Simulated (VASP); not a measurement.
# ZrSeS (P3m1) in VASP: notebook

The runs below take ZrSeS through Born charges and dielectric tensor, phonons, with LDA.

Everything below comes from runs of VASP 6.6.1. Logs are shortened: lines on timing, memory, paths and dates and some standing lists are left out, and cuts for length are marked.

## 1. Starting point

It takes space group P3m1 (No. 156, trigonal). The conventional cell has a = 3.750 Å, b = 3.750 Å, c = 6.235 Å, α = 90.00°, β = 90.00°, γ = 120.00°. Around Zr (site symmetry 3m) lie 3 S at 2.57 Å and 3 Se at 2.70 Å. Se (site symmetry 3m) is surrounded by 3 Zr at 2.70 Å. Around S (site symmetry 3m) lie 3 Zr at 2.57 Å.

The cell comes from a database or a generator and needn't be the stable form of this composition.

## 2. Born charges and dielectric tensor, LDA

Input file INCAR:

```
PREC     = Accurate       # precision mode
ENCUT    = 520            # plane-wave cutoff, eV
EDIFF    = 1E-8           # SCF threshold, eV
ISMEAR   = 0              # smearing method
SIGMA    = 0.02           # smearing width, eV
LREAL    = F              # projectors in reciprocal space
LASPH    = T              # aspherical terms in the spheres
NELM     = 60             # most SCF steps
ALGO     = Normal         # electronic algorithm
ISIF     = 2              # what is computed and relaxed
LWAVE    = F              # write WAVECAR
LCHARG   = F              # write CHGCAR
GGA      = CA             # functional
LEPSILON = T              # dielectric tensor by DFPT
IBRION   = 8              # ionic algorithm
KPAR     = 4
```

Input file KPOINTS:

```
regular mesh
0
Gamma
  8 8 6
```

Input file POSCAR:

```
ZrSeS
1.0
    3.7500238339      0.0000000000      0.0000000000
   -1.8750119169      3.2476159049      0.0000000000
    0.0000000000      0.0000000000      6.2348208942
Zr Se S
1 1 1
Direct
    0.0000000000      0.0000000000      0.0125095500
    0.6666666667      0.3333333333      0.7533784300
    0.3333333333      0.6666666667      0.2341120300
```

Potentials or basis: VASP PAW LDA potentials, release 64 (Zr_sv, Se, S).

Launch:

```console
cat potpaw_LDA.64/Zr_sv/POTCAR potpaw_LDA.64/Se/POTCAR potpaw_LDA.64/S/POTCAR > POTCAR
mpirun -np 4 vasp_std > vasp.out
```

OUTCAR:

```text
PREC = Accurate
   ENCUT = 520
   EDIFF = 1E-8
   ISMEAR = 0
   LREAL = F
   LASPH = T
   NELM = 60
   ISIF = 2
   GGA = CA
   LEPSILON = T
   IBRION = 8

 ion  position               nearest neighbor table
   1  0.000  0.000  0.013-   3 2.57   3 2.57   3 2.57   2 2.70   2 2.70   2 2.70
   2  0.667  0.333  0.753-   1 2.70   1 2.70   1 2.70
   3  0.333  0.667  0.234-   1 2.57   1 2.57   1 2.57

  LATTYP: Found a hexagonal cell.
 ALAT       =     3.7500238339
 C/A-ratio  =     1.6626083381

  Lattice vectors:

 A1 = (   3.7500238339,   0.0000000000,   0.0000000000)
 A2 = (  -1.8750119169,   3.2476159049,   0.0000000000)
 A3 = (   0.0000000000,   0.0000000000,   6.2348208942)

Analysis of symmetry for initial positions (statically):
=====================================================================
 Subroutine PRICEL returns:
 Original cell was already a primitive cell.

 Routine SETGRP: Setting up the symmetry group for a
 hexagonal supercell.

 Subroutine GETGRP returns: Found  6 space group operations
 (whereof  6 operations were pure point group operations)
 out of a pool of 24 trial point group operations.

The static configuration has the point symmetry C_3v.

Analysis of symmetry for dynamics (positions and initial velocities):
=====================================================================
 Subroutine PRICEL returns:
 Original cell was already a primitive cell.

 Routine SETGRP: Setting up the symmetry group for a
 hexagonal supercell.

 Subroutine GETGRP returns: Found  6 space group operations
 (whereof  6 operations were pure point group operations)
 out of a pool of 24 trial point group operations.

The dynamic configuration has the point symmetry C_3v.

[... 709 lines left out ...]
          XX          YY          ZZ          XY          YZ          ZX
  --------------------------------------------------------------------------------
  x    -0.00000     0.00000    -0.00000    -0.06089     0.00000     0.41797
  y    -0.06089     0.06089     0.00000     0.00000     0.41797     0.00000
  z    -0.23617    -0.23617    -0.43546    -0.00000     0.00000     0.00000

 PIEZOELECTRIC TENSOR (including local field effects)  for field in x, y, z        (C/m^2)
          XX          YY          ZZ          XY          YZ          ZX
  --------------------------------------------------------------------------------
  x    -0.00000     0.00000    -0.00000    -0.01285     0.00000     0.08819
  y    -0.01285     0.01285     0.00000     0.00000     0.08819     0.00000
  z    -0.04983    -0.04983    -0.09188    -0.00000     0.00000     0.00000

 BORN EFFECTIVE CHARGES (including local field effects) (in |e|, cummulative output)
 ---------------------------------------------------------------------------------
 ion    1
    1     7.87318     0.00000    -0.00000
    2     0.00000     7.87318     0.00000
    3     0.00000    -0.00000     1.65791
 ion    2
    1    -3.83219    -0.00000     0.00000
    2    -0.00000    -3.83219     0.00000
    3    -0.00000     0.00000    -0.71583
 ion    3
    1    -4.04099    -0.00000     0.00000
    2    -0.00000    -4.04099    -0.00000
    3     0.00000     0.00000    -0.94208

 INTERNAL STRAIN TENSOR FOR ION    3 for displacements in x,y,z  (eV/Angst):
          X           Y           Z          XY          YZ          ZX
  --------------------------------------------------------------------------------
  x     0.00000    -0.00000     0.00000     3.30957    -0.00000    -9.22775
  y     3.30957    -3.30957    -0.00000    -0.00000   -10.19715    -0.00000
  z    -8.85520    -8.85520   -14.03660    -0.00000     0.00000     0.00000

 SECOND DERIVATIVES (NOT SYMMETRIZED)
 ------------------------------------
               1X          1Y          1Z          2X          2Y          2Z          3X          3Y          3Z
  1X    -2.640813   -0.000000   -0.000000    0.835182    0.000000    0.000000    1.805631    0.000000    0.000000
  1Y    -0.000000   -2.640813   -0.000000    0.000000    0.835182   -0.000000    0.000000    1.805631    0.000000
  1Z     0.000000    0.000000  -12.346337    0.000000    0.000000    6.475831   -0.000000   -0.000000    5.870506
  2X     0.604568    0.000000   -0.000000   -3.119432   -0.000000    0.000000    2.514864    0.000000    0.000000
  2Y     0.000000    0.604568   -0.000000   -0.000000   -3.119432    0.000000    0.000000    2.514864    0.000000
  2Z     0.000000    0.000000    6.478175    0.000000    0.000000   -8.255209    0.000000    0.000000    1.777034
  3X     1.672249    0.000000   -0.000000    2.519376    0.000000    0.000000   -4.191625   -0.000000   -0.000000
  3Y     0.000000    1.672249    0.000000    0.000000    2.519376    0.000000   -0.000000   -4.191625   -0.000000
  3Z     0.000000    0.000000    5.870291    0.000000    0.000000    1.777213   -0.000000    0.000000   -7.647503

 Eigenvectors and eigenvalues of the dynamical matrix
 ----------------------------------------------------

   1 f  =    8.672903 THz    54.493458 2PiTHz  289.296911 cm-1    35.868229 meV
             X         Y         Z           dx          dy          dz
      0.000000  0.000000  0.077995    -0.000000    0.000000   -0.551332
      1.875012  1.082539  4.697180    -0.000000    0.000000    0.062460
     -0.000000  2.165077  1.459647     0.000000   -0.000000    0.831945
[... 43 lines left out ...]
   9 f/i=    0.133235 THz     0.837141 2PiTHz    4.444245 cm-1     0.551016 meV
             X         Y         Z           dx          dy          dz
      0.000000  0.000000  0.077995    -0.597676   -0.231056    0.000000
      1.875012  1.082539  4.697180    -0.607405   -0.234817    0.000000
     -0.000000  2.165077  1.459647    -0.379240   -0.146610    0.000000

--------------------------------------------------------------------------------------------------------

 MACROSCOPIC STATIC DIELECTRIC TENSOR IONIC CONTRIBUTION
 ------------------------------------------------------
          60.306452     0.000000    -0.000000
           0.000000    60.306452    -0.000000
          -0.000000    -0.000000     0.542140
 ------------------------------------------------------

 ELASTIC MODULI CONTR FROM IONIC RELAXATION (kBar)
 Direction    XX          YY          ZZ          XY          YZ          ZX
 --------------------------------------------------------------------------------
 XX        -378.9655   -264.0022   -557.1083     -0.0000    182.9673      0.0000
 YY        -264.0022   -378.9655   -557.1083     -0.0000   -182.9673     -0.0000
 ZZ        -557.1083   -557.1083   -979.9755     -0.0000     -0.0000     -0.0000
 XY          -0.0000     -0.0000     -0.0000    -57.4816     -0.0000    165.0821
 YZ         182.9673   -182.9673     -0.0000     -0.0000   -615.0629     -0.0000
 ZX           0.0000     -0.0000     -0.0000    165.0821     -0.0000   -495.3947
 --------------------------------------------------------------------------------

 PIEZOELECTRIC TENSOR IONIC CONTR  for field in x, y, z        (C/m^2)
          XX          YY          ZZ          XY          YZ          ZX
  --------------------------------------------------------------------------------
  x    -0.00000     0.00000     0.00000    -0.38516    -0.00000     0.06594
  y    -0.38516     0.38516    -0.00000     0.00000    -0.06241     0.00000
  z     0.07293     0.07293     0.04428     0.00000    -0.00000    -0.00000
```

stdout:

```text
POSCAR found type information on POSCAR ZrSeS
 POSCAR found :  3 types and       3 ions
 scaLAPACK will be used
 LDA part: xc-table for (Slater(with rela. corr.)+CA(PZ))
 , standard interpolation
 POSCAR, INCAR and KPOINTS ok, starting setup
 FFT: planning ... GRIDC
 FFT: planning ... GRID_SOFT
 FFT: planning ... GRID
 WAVECAR not read
[... 41 lines left out ...]
 force on displaced ion       2 direction 3 :   0.000  -0.000  -8.255
 Born effective charge ion    2 direction 3 :   0.000  -0.000  -0.715
 Linear response progress:
 first order change of Fermi-energy   0.34733E-03
 force on displaced ion       3 direction 1 :  -4.192   0.000   0.001
 Born effective charge ion    3 direction 1 :  -4.115   0.000  -0.000
 Linear response progress:
 first order change of Fermi-energy  -0.68437E+00
 force on displaced ion       3 direction 3 :  -0.000   0.000  -7.648
 Born effective charge ion    3 direction 3 :   0.000  -0.000  -0.946
 Born effective charges drift removed
 Linear response finished
```

It took 6.5 min on 4 MPI ranks of Intel Xeon 6975P-C (Granite Rapids), shared host; peak memory 0.79 GiB.

Results:

| Quantity | Value |
| --- | --- |
| Band gap on the k mesh | 0.58 eV, indirect (least direct gap 1.17 eV) |
| Electronic dielectric tensor (diagonal) | 16.13, 16.13, 5.63 |
| Born charges (mean of the diagonal) | Zr +5.80; Se -2.79; S -3.01 e |
| Highest phonon frequency at Γ, LO-TO splitting left out | 289 cm⁻¹ |

Phonon frequencies in cm⁻¹ (negative: imaginary):
| q point | frequencies |
| --- | --- |
| (0.000, 0.000, 0.000) | -4 -4 0 106 106 207 207 215 289 |

Electronic dielectric tensor:
```
16.13  0.00  0.00
 0.00 16.13  0.00
 0.00  0.00  5.63
```

Born effective charge tensors (e):
atom 1, Zr
```
7.87 0.00 0.00
0.00 7.87 0.00
0.00 0.00 1.66
```
atom 2, Se
```
-3.83  0.00  0.00
 0.00 -3.83  0.00
 0.00  0.00 -0.72
```
atom 3, S
```
-4.04  0.00  0.00
 0.00 -4.04  0.00
 0.00  0.00 -0.94
```

Caveat: the gap is small at this level, which inflates the dielectric constant. A k mesh can miss the band edges.

## 3. Phonons, LDA

POSCAR is that of step 2.

Input file INCAR.step1:

```
PREC     = Accurate       # precision mode
ENCUT    = 600            # plane-wave cutoff, eV
EDIFF    = 1E-8           # SCF threshold, eV
ISMEAR   = 0              # smearing method
SIGMA    = 0.02           # smearing width, eV
LREAL    = F              # projectors in reciprocal space
LASPH    = T              # aspherical terms in the spheres
NELM     = 60             # most SCF steps
ALGO     = Normal         # electronic algorithm
ISIF     = 3              # what is computed and relaxed
LWAVE    = F              # write WAVECAR
LCHARG   = F              # write CHGCAR
GGA      = CA             # functional
IBRION   = 2              # ionic algorithm
NSW      = 40             # ionic steps
EDIFFG   = -0.002         # ionic threshold
KPAR     = 4
```

Input file INCAR.step2:

```
PREC     = Accurate       # precision mode
ENCUT    = 600            # plane-wave cutoff, eV
EDIFF    = 1E-8           # SCF threshold, eV
ISMEAR   = 0              # smearing method
SIGMA    = 0.02           # smearing width, eV
LREAL    = F              # projectors in reciprocal space
LASPH    = T              # aspherical terms in the spheres
NELM     = 60             # most SCF steps
ALGO     = Normal         # electronic algorithm
ISIF     = 2              # what is computed and relaxed
LWAVE    = F              # write WAVECAR
LCHARG   = F              # write CHGCAR
GGA      = CA             # functional
IBRION   = 8              # ionic algorithm
NSW      = 1              # ionic steps
LEPSILON = T              # dielectric tensor by DFPT
KPAR     = 4
```

KPOINTS is that of step 2.

Potentials or basis: VASP PAW LDA potentials, release 64 (Zr_sv, Se, S).

Launch:

```console
cat potpaw_LDA.64/Zr_sv/POTCAR potpaw_LDA.64/Se/POTCAR potpaw_LDA.64/S/POTCAR > POTCAR
cp INCAR.step1 INCAR
mpirun -np 4 vasp_std > vasp.out
cp CONTCAR POSCAR
cp INCAR.step2 INCAR
mpirun -np 4 vasp_std > vasp.out
```

OUTCAR:

```text
PREC = Accurate
   ENCUT = 600
   EDIFF = 1E-8
   ISMEAR = 0
   LREAL = F
   LASPH = T
   NELM = 60
   ISIF = 2
   GGA = CA
   IBRION = 8
   NSW = 1
   LEPSILON = T

 ion  position               nearest neighbor table
   1  0.000  0.000  0.013-   3 2.53   3 2.53   3 2.53   2 2.67   2 2.67   2 2.67
   2  0.667  0.333  0.733-   1 2.67   1 2.67   1 2.67
   3  0.333  0.667  0.254-   1 2.53   1 2.53   1 2.53

[... 803 lines left out ...]
     -0.000000  2.107144  1.475697    -0.000000    0.000000    0.838377
[... 43 lines left out ...]
   9 f/i=    0.006796 THz     0.042698 2PiTHz    0.226678 cm-1     0.028105 meV
             X         Y         Z           dx          dy          dz
      0.000000  0.000000  0.078280    -0.614608   -0.267315   -0.000000
      1.824840  1.053572  4.263057    -0.574137   -0.249713   -0.000000
     -0.000000  2.107144  1.475697    -0.365441   -0.158943   -0.000000

--------------------------------------------------------------------------------------------------------

 MACROSCOPIC STATIC DIELECTRIC TENSOR IONIC CONTRIBUTION
 ------------------------------------------------------
          58.097144     0.000000    -0.000000
           0.000000    58.097144     0.000000
          -0.000000     0.000000     0.886863
 ------------------------------------------------------

 ELASTIC MODULI CONTR FROM IONIC RELAXATION (kBar)
 Direction    XX          YY          ZZ          XY          YZ          ZX
 --------------------------------------------------------------------------------
 XX        -490.7652   -285.9301   -604.3691     -0.0000    268.4099      0.0000
 YY        -285.9301   -490.7652   -604.3691     -0.0000   -268.4099     -0.0000
 ZZ        -604.3691   -604.3691   -960.6275     -0.0000      0.0000     -0.0000
 XY          -0.0000     -0.0000     -0.0000   -102.4175     -0.0000    244.1859
 YZ         268.4099   -268.4099      0.0000     -0.0000   -733.8447     -0.0000
 ZX           0.0000     -0.0000     -0.0000    244.1859     -0.0000   -601.1363
 --------------------------------------------------------------------------------

 PIEZOELECTRIC TENSOR IONIC CONTR  for field in x, y, z        (C/m^2)
          XX          YY          ZZ          XY          YZ          ZX
  --------------------------------------------------------------------------------
  x    -0.00000     0.00000     0.00000    -0.45949    -0.00000     0.12838
  y    -0.45949     0.45949    -0.00000     0.00000    -0.02122     0.00000
  z     0.11412     0.11412     0.05477     0.00000     0.00000    -0.00000
```

OSZICAR.step1:

```text
N       E                     dE             d eps       ncg     rms          rms(c)
DAV:   1     0.181855400042E+03    0.18186E+03   -0.12678E+04  1600   0.152E+03
DAV:   2    -0.132557790773E+02   -0.19511E+03   -0.19251E+03  2064   0.326E+02
DAV:   3    -0.241611098832E+02   -0.10905E+02   -0.10878E+02  2888   0.720E+01
[... 285 lines left out ...]
DAV:   2    -0.225267430138E+02    0.15498E-05   -0.62544E-06  1864   0.221E-02    0.443E-03
DAV:   3    -0.225267426825E+02    0.33129E-06   -0.11802E-06  2384   0.728E-03    0.138E-03
DAV:   4    -0.225267426848E+02   -0.23338E-08   -0.11489E-07  2704   0.226E-03    0.121E-03
DAV:   5    -0.225267426992E+02   -0.14325E-07   -0.27284E-08  1640   0.102E-03    0.331E-04
DAV:   6    -0.225267427009E+02   -0.17621E-08   -0.94766E-09   896   0.709E-04
  29 F= -.22526743E+02 E0= -.22526743E+02  d E =-.271727E-06
```

Wall time 12 min (4 MPI ranks of Intel Xeon 6975P-C (Granite Rapids), shared host); peak memory 0.86 GiB.

What came out:

```
Relaxed volume                                          : 22.37 Å³/atom
Relaxed cell                                            : a = 3.650 Å, b = 3.650 Å, c = 5.817 Å, α = 90.00°, β = 90.00°, γ = 120.00°
Space group after relaxing (to 0.05 Å)                  : P3m1 (No. 156)
Electronic dielectric tensor (diagonal)                 : 20.31, 20.31, 8.80
Born charges (mean of the diagonal)                     : Zr +6.17; Se -3.01; S -3.16 e
Highest phonon frequency at Γ, LO-TO splitting left out : 311 cm⁻¹
```

Step by step:
| step | energy change (eV) | largest force (eV/Å) | pressure (GPa) | volume (Å³) |
| --- | --- | --- | --- | --- |
| 1 | 0.0000 | 0.3139 | -4.25 | 75.93 |
| 2 | 0.0182 | 1.0425 | 5.65 | 68.79 |
| 3 | -0.0510 | 0.3247 | -0.15 | 72.51 |
| 4 | -0.0510 | 0.3364 | -0.05 | 72.45 |
| 5 | -0.0586 | 0.2317 | -0.09 | 71.98 |
| 6 | -0.0627 | 0.1676 | -0.13 | 71.32 |
| 7 | -0.0687 | 0.0738 | -0.24 | 70.80 |
| 8 | -0.0770 | 0.3606 | -0.47 | 69.23 |
| 9 | -0.0802 | 0.3393 | -0.30 | 68.81 |
| 10 | -0.0869 | 0.2757 | 0.27 | 67.58 |
| 11 | -0.0819 | 0.2076 | 1.71 | 65.11 |
| 12 | -0.0882 | 0.2406 | 0.71 | 66.81 |
| 13 | -0.0910 | 0.1062 | 0.09 | 66.94 |
| 14 | -0.0912 | 0.0640 | -0.13 | 66.99 |
| 15 | -0.0913 | 0.0281 | 0.01 | 66.91 |
| 16 | -0.0913 | 0.0133 | 0.06 | 66.88 |
| 17 | -0.0913 | 0.0127 | 0.02 | 66.92 |
| 18 | -0.0913 | 0.0179 | -0.01 | 66.95 |
| 19 | -0.0914 | 0.0132 | 0.01 | 66.96 |
| 20 | -0.0914 | 0.0074 | 0.05 | 66.99 |
| 21 | -0.0914 | 0.0060 | 0.04 | 67.02 |
| 22 | -0.0914 | 0.0037 | 0.01 | 67.06 |
| 23 | -0.0914 | 0.0010 | -0.05 | 67.16 |
| 24 | -0.0914 | 0.0023 | -0.01 | 67.09 |
| 25 | -0.0914 | 0.0020 | -0.01 | 67.09 |
| 26 | -0.0914 | 0.0024 | 0.01 | 67.10 |
| 27 | -0.0914 | 0.0024 | 0.01 | 67.10 |
| 28 | -0.0914 | 0.0025 | 0.01 | 67.10 |
| 29 | -0.0914 | 0.0006 | 0.00 | 67.10 |

Final structure:
```yaml
crystal:
  lattice:
    - [3.64968, 0.00000, 0.00000]
    - [-1.82484, 3.16072, 0.00000]
    - [0.00000, 0.00000, 5.81703]
  atoms:
    - { symbol: Zr, position: [0.00000, 0.00000, 0.01346] }
    - { symbol: Se, position: [0.66667, 0.33333, 0.73286] }
    - { symbol: S, position: [0.33333, 0.66667, 0.25369] }
```

Phonon frequencies in cm⁻¹ (negative: imaginary):
```csv
q point,frequencies
"(0.000, 0.000, 0.000)",0 0 0 117 117 225 225 234 311
```

Electronic dielectric tensor:
```
20.31  0.00  0.00
 0.00 20.31  0.00
 0.00  0.00  8.80
```

Born effective charge tensors (e):
atom 1, Zr
```
8.19 0.00 0.00
0.00 8.19 0.00
0.00 0.00 2.14
```
atom 2, Se
```
-4.05  0.00  0.00
 0.00 -4.05  0.00
 0.00  0.00 -0.93
```
atom 3, S
```
-4.14  0.00  0.00
 0.00 -4.14  0.00
 0.00  0.00 -1.21
```
